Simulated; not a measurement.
NbW under changes of volume

One of the cells (16.911 Å³/atom); the others are scaled copies at fixed shape and fractional positions:

```
W Nb
1.0
     1.61743   -2.27363    0.00000
     1.61743    2.27363    0.00000
     0.00000    0.00000    4.59849
W Nb
1 1
Direct
  0.50000 0.50000 0.50000
  0.00000 0.00000 0.00000
```

The cell comes from a database or a generator and needn't be the stable form of this composition.

* Program: an electronic-structure code
* Functional: PBEsol
* Potentials or basis: built-in PAW
* Cutoff: 420 eV (not typed: the program's choice for these potentials)
* k mesh: 10 × 10 × 6
* Occupations: fermi-dirac, width 0.05 eV
* Spin: no spin polarisation

| volume (Å³/atom) | energy over the lowest point (meV/atom) | pressure (GPa) |
| --- | --- | --- |
| 15.896 | ? | ? |
| 16.234 | 0.90 | 3.1 |
| 16.572 | 0.00 | -2.1 |
| 16.911 | 9.57 | -6.8 |
| 17.249 | 28.53 | -11.0 |
| 17.587 | 55.93 | -14.8 |
| 17.925 | 90.92 | -18.2 |

Problem. What does the run at 15.896 Å³/atom give?

Solution. Energy over the lowest point 13.46 meV/atom; pressure 8.9 GPa.

Worked out: A Birch-Murnaghan fit of order 3 (a polynomial in V^(-2/3)) to the other rows has its minimum at 16.43 Å³/atom with B0 = V·E''(V) = 251 GPa and B' = 4.2 at fixed shape and positions, which overstates the stiffness. It gives 13.43 meV/atom at 15.896 Å³/atom, against the run's 13.46, and -dE/dV = 8.9 GPa, against 8.9.

Energies are extrapolated to zero smearing.

Caveats: the PAW data sets come from PBE, with cores solved anew for the run's functional, which leaves a small shift of forces and pressure.

Run times: 7 timed runs behind this (PBEsol single point; inputs of 2 atoms) took 3.4 to 4.8 s of wall time each (median 4 s), on one thread of Intel Xeon at 2.3 GHz. Launch command: `dft run input.yaml --threads 1 --pin off --max-ram 3584MiB --backend cpu --events-out ev --progress --plain --runs-dir out`. The hosts were shared, so the times are rough. The program was a development build.
